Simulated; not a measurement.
## Calculated ¹⁷O NMR of the central transition for YRhO3

Cell: a Materials Project structure (computed, not necessarily an observed phase).

Space group Pnma (No. 62); a = 5.7587, b = 7.5805, c = 5.2268 Å.

```
site  Wyckoff  site symmetry       x       y       z
   Y       4c            .m.  0.4163  0.2500  0.0297
  Rh       4a             -1  0.0000  0.0000  0.0000
  O9       8d              1  0.1904  0.0613  0.3234
 O17       4c            .m.  0.5515  0.2500  0.6322
```

One atom of each set is listed.

Level of theory: DFT, r2SCAN, plane waves and PAW, scalar-relativistic, 500 eV cutoff, Γ-centred 4×3×5 k-points, Fermi–Dirac smearing 0.02 eV.

¹⁷O has I = 5/2 and Q = -25.58 mb (Pyykkö 2018); at 35.2 T its Larmor frequency is ν₀ = 203.3 MHz. Only the quadrupole interaction is simulated: positions count from each site's isotropic chemical shift, and J coupling is left out, as are shift anisotropy and dipolar coupling, which fast spinning averages.

Q: Give C_Q, η, the quadrupolar product P_Q = |C_Q|(1 + η²/3)^½, the second-order isotropic shift and the breadth of the pattern (fast magic-angle spinning) for each O site.

A: 

```tsv
site	first shell	C_Q (MHz)	η	P_Q (MHz)	δ_QIS (ppm)	breadth (kHz)
O9	2 Rh at 2.06–2.07 Å, 3 Y at 2.26–2.67 Å	-6.85	0.32	6.96	-7.04	3.29
O17	2 Rh at 2.04 Å, 2 Y at 2.22–2.26 Å; also 1 Y at 3.24 Å	-6.17	0.67	6.61	-6.34	2.97
```

δ_QIS = −(ν_Q²/30ν₀²)[I(I+1) − 3/4](1 + η²/3) × 10⁶ ppm with ν_Q = 3|C_Q|/[2I(2I−1)]; it falls as 1/B₀² in ppm, and the breadth as 1/B₀ in kHz.

Without spin–orbit coupling (the program notes it for Rh and Y) the gradients can shift by some per cent, and by up to a factor of two, as the program warns.

The run behind this (20 atoms in its input) took 43 s (wall time) on one thread of Intel Xeon 6975P-C (Granite Rapids). The command was `dft run input.yaml --threads 1 --pin off --max-ram 2560MiB --backend cpu --events-out ev --progress --plain --runs-dir out`. The host was shared with other jobs. The program was a development build.
